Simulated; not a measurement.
# CrAgS2: which magnetic order is lowest?

```
CELL_PARAMETERS angstrom
3.49740 2.01922 13.65400
-1.74870 1.00961 6.82700
0.00000 -2.01922 6.82700
ATOMIC_POSITIONS crystal
Cr 0.00000 0.00000 0.00000
Ag 0.07800 0.15600 0.15600
S 0.13565 0.27130 0.27130
S 0.36705 0.73410 0.73410
Cr 0.50000 0.00000 0.00000
Ag 0.57800 0.15600 0.15600
S 0.63565 0.27130 0.27130
S 0.86705 0.73410 0.73410
```

Computed with plane-wave PAW DFT: PBE, 420 eV cutoff, 4×7×7 Γ-centred mesh, fermi-dirac occupations of width 0.050 eV. The atoms are fixed and numbered as listed; spin is collinear, without spin-orbit coupling.

The cycle has several fixed points for this cell. Moments (μB):

| state | Cr1 | Cr5 | other atoms together | size of the net moment a cell |
| --- | --- | --- | --- | --- |
| A | 2.56 | -2.56 | 0.00 | 0.00 |
| B | 0.00 | 0.00 | 0.00 | 0.00 |
| C | 2.66 | 2.66 | -0.13 | 6.00 |

Site moments are taken in small spheres that don't touch (radius about 0.4 of the atom's shortest bond), so those of the magnetic atoms read low, and they needn't add up to the net moment. State B was run without spin polarisation.

Rank the states by energy at zero smearing.

State A (antiparallel, compensated) comes first by a margin too small to trust; C (parallel moments) lies 1.0 meV above it, B (without moments) lies 294 meV above it, all counted an atom of the cell. The two lowest differ by only 3.9 meV for each atom with a column above, which mesh or functional could overturn.

What does magnetism gain here?

294 meV an atom of the cell, or 1174 meV for each Cr atom, against state B, which has none. A run without spin would miss this and give wrong energies and forces. That state isn't the paramagnet, which keeps its moments, so this is no ordering energy.

The cell is that of a Crystallography Open Database entry, unchanged but doubled along one cell vector so that moments can oppose. Note on the entry: the entry's cell lengths or inner coordinates differ somewhat from later room-temperature determinations.

Caveats: only orders that fit this cell and collinear spins were tried, so the true order may need a larger cell or canted moments; atoms and cell are not relaxed, and each state would relax in its own way; semilocal functionals without U often misplace the states of 3d oxides, halides and chalcogenides; the k mesh is coarse, so differences of a few meV are uncertain where a state is a metal; one start a pattern, so a lower state of the same pattern may exist; the nearest magnetic atoms form triangles, which frustrates antiparallel coupling, so the true order may be non-collinear or need another cell.
